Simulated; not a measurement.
The cell is COD entry 1536851, as deposited and not checked against the literature; nothing was relaxed.

Input and log of a run on TiO: DFT, PBE, all-electron PAW with datasets made for the crystal, scalar-relativistic.

Command: `dft run input.yaml --threads 1 --pin off --max-ram 2048MiB --backend cpu --events-out ev --progress --plain --runs-dir out` The run took 28 s on 1 thread of Arm Neoverse N1, with other jobs on the host.

```yaml
crystal:
  lattice:
    - [0.0, 2.1465, 2.1465]
    - [2.1465, 0.0, 2.1465]
    - [2.1465, 2.1465, 0.0]
  atoms:
    - { symbol: Ti, position: [0.0, 0.0, 0.0] }
    - { symbol: O, position: [0.5, 0.5, 0.5] }
kpoints:
  mp_grid: { grid: [16, 16, 16] }
  band_path:
    path:
      - [0.0, 0.0, 0.0]
      - [0.5, 0.0, 0.5]
      - [0.625, 0.25, 0.625]
      - [0.375, 0.375, 0.75]
      - [0.0, 0.0, 0.0]
      - [0.5, 0.5, 0.5]
      - [0.5, 0.25, 0.75]
      - [0.5, 0.0, 0.5]
    npoints: 8
scf:
  occupations: { method: fermi_dirac, width: 0.08 }
hamiltonian:
  xc: pbe
  pseudopotentials: { kind: all_electron, datasets: crystal }
output:
  forces: true
  stress: true
  eigenvalues: true
  efg: { contact_densities: true }
```

The log:

```
hamiltonian.pseudopotentials.datasets: crystal makes datasets for this crystal and solves the spheres of its atoms anew in each pass: cutoff 400.0 eV, the density's 1600.0 eV; for an error of 0.50 meV an atom under PBE, 1.0 meV for the cell; an energy difference from a run of another recipe may be off by several times the error for the cell, under r2SCAN by more, where some 0.1 meV an atom stays at smaller errors; O in spheres of 0.995 Å, 6 of its electrons in bands; Ti in spheres of 1.148 Å, 12 of its electrons in bands
band count auto-derived: 15 (N_el = 18.0; filled up to band 9; 13 by the electrons, moments and atoms)
Engine: dft
Pseudopotentials: kind: all_electron
Pseudopotential: Ti, paw, valence charge 12, recommended cutoff 400 eV (normal), Koelling and Harmon's equation, gaussian nucleus
Pseudopotential: O, paw, valence charge 6, recommended cutoff 400 eV (normal), Koelling and Harmon's equation, gaussian nucleus
Functional definition: PBE
  parameter kappa = 0.804
  parameter beta = 0.06672455060314922
  exchange = pbe_x(kappa = kappa, mu = beta*pi^2/3)
  correlation = pbe_c(beta = beta)
Crystal: 2 atoms, lattice volume = 19.780 Å³
Basis set: ecut = 400 eV, 339 PW (Γ), exchange–correlation on 40×40×40 points (8 copies of the dense FFT grid, shifted against one another)
Bands: 15, of which v1, the nominal top of the filled ones, is band 9 counted from 1 (8 counted from 0)
Symmetry: 48 space group operations
Space group: Fm-3m (ITA 225), of the structure as read, at distance tolerance 2.7e-5 Å
k-points: 145 of 4096
Non-local potential: Ti, projectors of the file, l = 0: 2, l = 1: 2, l = 2: 2
Non-local potential: O, projectors of the file, l = 0: 1, l = 1: 2
PAW form: soft (Blöchl's): semilocal exchange-correlation on the pseudo side does not see the compensation charge
PAW one-centre angular grid: Ti, 590 points (default); XC on its mesh's 1891 points in the sphere
PAW one-centre angular grid: O, 110 points (default); XC on its mesh's 1943 points in the sphere
Initial density: superposition of atomic densities (neutral atoms: chi_scale 0, normalization atom)
Initial wavefunctions: pseudopotential atomic-orbital guess
Functional: x = pbe(κ = 0.804, μ = 0.2195149727645171), c = pbe(β = 0.06672455060314922)
iter 1 solved again at ethr=2.48e-2 eV; its pass at ethr=1.00e-1 eV (dr2=4.46e0 eV) is discarded
SCF iter   1: F=—  HF=-25284.832170 eV  |F-HF|=—  |Δ(HF+E_count)|=         —  Δρ=1.52e-1  dr2=4.53e0  ethr=2.48e-2  ⟨swp⟩=2.0  Hψ=11509  notcnv=0
preconditioner: auto → none  [metal: Δε(μ)=0.021 eV  Ē_g=14.472 eV  σ=0.080 eV  W_gap=0.07  n_scr=8 (ndim 8)  ℏωp=26.4 eV  f_vac=0.000  D(μ)=1.17/eV (n_scr^D=14)  sad-step TF]
iter 2 solved again at ethr=7.96e-4 eV; its pass at ethr=2.48e-2 eV (dr2=1.43e-1 eV) is discarded
SCF iter   2: F=—  HF=-25283.846730 eV  |F-HF|=—  |Δ(HF+E_count)|=   9.85e-1  Δρ=3.61e-2  dr2=1.40e-1  ethr=7.96e-4  ⟨swp⟩=3.0  Hψ=9035  notcnv=0  defer=41
SCF iter   3: F=—  HF=-25283.805532 eV  |F-HF|=—  |Δ(HF+E_count)|=   4.12e-2  Δρ=1.84e-2  dr2=2.37e-2  ethr=7.75e-4  ⟨swp⟩=2.4  Hψ=4385  notcnv=0  defer=28
SCF iter   4: F=—  HF=-25283.810453 eV  |F-HF|=—  |Δ(HF+E_count)|=   4.92e-3  Δρ=5.50e-3  dr2=2.66e-3  ethr=1.32e-4  ⟨swp⟩=2.1  Hψ=5827  notcnv=0  defer=5
SCF iter   5: F=—  HF=-25283.810135 eV  |F-HF|=—  |Δ(HF+E_count)|=   3.17e-4  Δρ=1.53e-3  dr2=3.04e-4  ethr=1.48e-5  ⟨swp⟩=3.2  Hψ=4664  notcnv=0  defer=1
SCF iter   6: F=—  HF=-25283.810624 eV  |F-HF|=—  |Δ(HF+E_count)|=   4.89e-4  Δρ=2.47e-4  dr2=3.61e-6  ethr=1.69e-6  ⟨swp⟩=3.0  Hψ=5455  notcnv=0  defer=1
SCF iter   7: F=—  HF=-25283.810700 eV  |F-HF|=—  |Δ(HF+E_count)|=   7.61e-5  Δρ=8.53e-5  dr2=2.19e-7  ethr=2.00e-8  ⟨swp⟩=3.0  Hψ=4627  notcnv=0
SCF iter   8: F=-25283.810701 eV  HF=-25283.810701 eV  |F-HF|=3.81e-9  |Δ(HF+E_count)|=   7.43e-7  Δρ=6.95e-6  dr2=5.68e-9  ethr=1.22e-9  ⟨swp⟩=3.0  Hψ=4007  notcnv=0
SCF 1 converged in 8 iterations: F = -25283.810702 eV  dr2 = 5.68e-9
  Residual-converged pass: ⟨swp⟩=3.2  Hψ=4659  notcnv=0  max |occ|·‖R‖ = 5.3e-6 eV (tolerance 5.3e-6 eV)  dr2=5.39e-9  dr2_onsite=2.06e-9  max |Δocc| = 1.8e-9
  greatest PAW one-centre occupation: 0.992 electrons in one spin orbital (limit 2), on the Ti atom at site 0 (counted from 0), in its partial waves of l = 0
NSCF: frozen V_eff on 57 k-points
SCF converged after 8 iterations
Free energy (F): -25283.810702 eV
Harris-Foulkes:  -25283.810702 eV  (|F-HF|=3.81e-9)
Internal energy: -25283.782912 eV  (E = F + TS)
E sigma→0 (E₀):  -25283.796807 eV
Entropy (-TS):   -0.027790 eV (-13.895 meV/atom)
Past the cutoff: the bands carry plane waves up to 1.75 times it, of which those up to 1.5 times it add -0.000160 eV an atom, each by itself; the spheres take 0.000078 eV an atom off the energy for waves past 1.75 times it
By the cutoff:   a pressure is off by up to 0.006 GPa (1.2 times the spheres' own share and the shells' term, over an atom's volume, and 0.004 GPa: a bound that held against runs at twice the plane waves)
Past the cutoffs: a stress includes 0.0031 GPa for waves and charges beyond them, in addition to the slope of what the spheres take
In the spheres:  the bands' charges fall short by 8.3e-7 e at most (sound up to 1e-3)
Fermi energy:    17.710882 eV
--- Per-component energies (eV) ---
  The terms above E_closure are by the made datasets' own strengths, without shells solved beside the bands.
--- Forces (eV/Å), atoms counted from 1 ---
  atom   1  Ti    -0.00000000     0.00000000    -0.00000000
  atom   2  O      0.00000000    -0.00000000    -0.00000000
  max |Σ_I F_I| component: 1.95e-29 eV/Å
--- Stress (GPa, compression-positive) ---
       -1.705681      -0.000000       0.000000
        0.000000      -1.705681       0.000000
        0.000000       0.000000      -1.705681
  P = ⅓ Tr σ = -1.7057 GPa (-17.057 kbar)
--- PAW observables at the nuclei: V_zz in 10²¹ V/m², potentials from the cell's mean, atoms counted from 1 ---
  atom   1  Ti V_zz =    +0.000000   η = 0.0000   by run symmetry: forbidden
            electrostatic potential = -2533.697009 V   contact ρ = 56824.738092 e/Å³
  atom   2  O  V_zz =    +0.000000   η = 0.0000   by run symmetry: forbidden
            electrostatic potential = -628.379288 V   contact ρ = 2156.328493 e/Å³
--- Band table (eV; the first three rows and the last of 145) ---
  k-point 0: bands = ["-40.3541", "-16.4113", "-16.4113", "-16.4113", "-4.5598", "12.0766", "12.0766", "12.0766", "16.6958", "16.6958", "16.6958", "17.9856", "17.9856", "18.3949", "29.9012"]
  k-point 1: bands = ["-40.3508", "-16.4376", "-16.4132", "-16.4132", "-4.5098", "11.8444", "11.9633", "11.9633", "16.7342", "16.7709", "16.7709", "18.1358", "18.1358", "18.6170", "29.9670"]
  k-point 2: bands = ["-40.3413", "-16.5118", "-16.4187", "-16.4187", "-4.3668", "11.2533", "11.6679", "11.6679", "16.8340", "16.9808", "16.9808", "18.5466", "18.5466", "19.2045", "30.0448"]
  k-point 144: bands = ["-40.2384", "-16.7532", "-16.7532", "-16.6391", "-3.5969", "9.9960", "10.0361", "10.0361", "17.4240", "17.4240", "19.3878", "19.6319", "20.5755", "27.5174", "27.5174"]
  guard bands above this table: 0 of the run's 15 bands, where the rule asks 2: the bands that hold charge and the lowest empty level above them stay in the table. A level can be missing at the table's top as with no guard band: raise scf.n_extra_bands
```
